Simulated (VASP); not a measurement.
**Te2Pd: band structure with PBE0**

Te2Pd:

```xyz
3
Lattice="4.0075 0.0000 0.0000 -2.0038 3.4706 0.0000 0.0000 0.0000 4.9044" Properties=species:S:1:pos:R:3 pbc="T T T"
Te    0.0000    2.3137    1.3390
Te    2.0038    1.1569    3.5654
Pd    0.0000    0.0000    0.0000
```

```json
{"Program": "VASP 6.6.1", "Task": "band structure", "Functional": "PBE0", "Potentials or basis": "VASP PAW PBE potentials, release 64 (Te, Pd)", "Cutoff": "520 eV", "k mesh": "6 × 6 × 4", "Occupations": "gaussian, width 0.02 eV", "Spin": "no spin polarisation", "Grid for exact exchange (PRECFOCK)": "Fast", "Exchange at q = 0": "truncated", "Further INCAR settings": "ALGO = Normal; EDIFF = 1e-07; NBANDS = 18"}
```

- Pressure: 4.7 GPa
- Largest force: 0.058 eV/Å
- Band gap along the path: none (metal or under the smearing width)

Forces on the atoms (eV/Å):
```
Te   0.000  0.000 -0.058
Te   0.000  0.000  0.058
Pd   0.000  0.000  0.000
```

Stress tensor (GPa, compression positive):
```
4.31 0.00 0.00
0.00 4.31 0.00
0.00 0.00 5.40
```

Levels at the corners of the path, in eV from the Fermi level:
| point | band 8 | band 9 | band 10 | band 11 | band 12 | band 13 | band 14 | band 15 |
| --- | --- | --- | --- | --- | --- | --- | --- | --- |
| Γ | -3.48 | -0.32 | -0.32 | 0.74 | 0.74 | 2.57 | 3.88 | 6.41 |
| M | -4.46 | -4.34 | -3.40 | -3.15 | -0.11 | 3.62 | 4.77 | 7.13 |
| M | -4.46 | -4.34 | -3.40 | -3.15 | -0.11 | 3.62 | 4.77 | 7.13 |
| K | -4.73 | -2.28 | -2.28 | -1.70 | -0.50 | -0.50 | 4.73 | 7.79 |
| K | -4.73 | -2.28 | -2.28 | -1.70 | -0.50 | -0.50 | 4.73 | 7.79 |
| Γ | -3.48 | -0.32 | -0.32 | 0.74 | 0.74 | 2.57 | 3.88 | 6.41 |
| Γ | -3.48 | -0.32 | -0.32 | 0.74 | 0.74 | 2.57 | 3.88 | 6.41 |
| A | -2.33 | -1.64 | -1.64 | -0.99 | 2.86 | 2.86 | 5.75 | 6.39 |
| A | -2.33 | -1.64 | -1.64 | -0.99 | 2.86 | 2.86 | 5.75 | 6.39 |
| L | -4.44 | -4.15 | -2.35 | -0.51 | -0.15 | 2.21 | 6.02 | 6.97 |
| L | -4.44 | -4.15 | -2.35 | -0.51 | -0.15 | 2.21 | 6.02 | 6.97 |
| H | -4.68 | -4.63 | -3.88 | -3.88 | 3.92 | 3.92 | 8.26 | 8.61 |
| H | -4.68 | -4.63 | -3.88 | -3.88 | 3.92 | 3.92 | 8.26 | 8.61 |
| A | -2.33 | -1.64 | -1.64 | -0.99 | 2.86 | 2.86 | 5.75 | 6.39 |
| L | -4.44 | -4.15 | -2.35 | -0.51 | -0.15 | 2.21 | 6.02 | 6.97 |
| M | -4.46 | -4.34 | -3.40 | -3.15 | -0.11 | 3.62 | 4.77 | 7.13 |
| K | -4.73 | -2.28 | -2.28 | -1.70 | -0.50 | -0.50 | 4.73 | 7.79 |
| H | -4.68 | -4.63 | -3.88 | -3.88 | 3.92 | 3.92 | 8.26 | 8.61 |

Wall time 81 min on 4 MPI ranks on AMD EPYC 7R13 Processor (Zen 3), with other jobs on the host, peak memory 0.27 GiB a rank.

Caveat: the PAW data sets were made with another functional, which shifts forces and pressure a little; spin-orbit coupling is left out, which moves the levels of the heavy elements; the cell's inner coordinates are idealised or old, which leaves forces on the atoms.
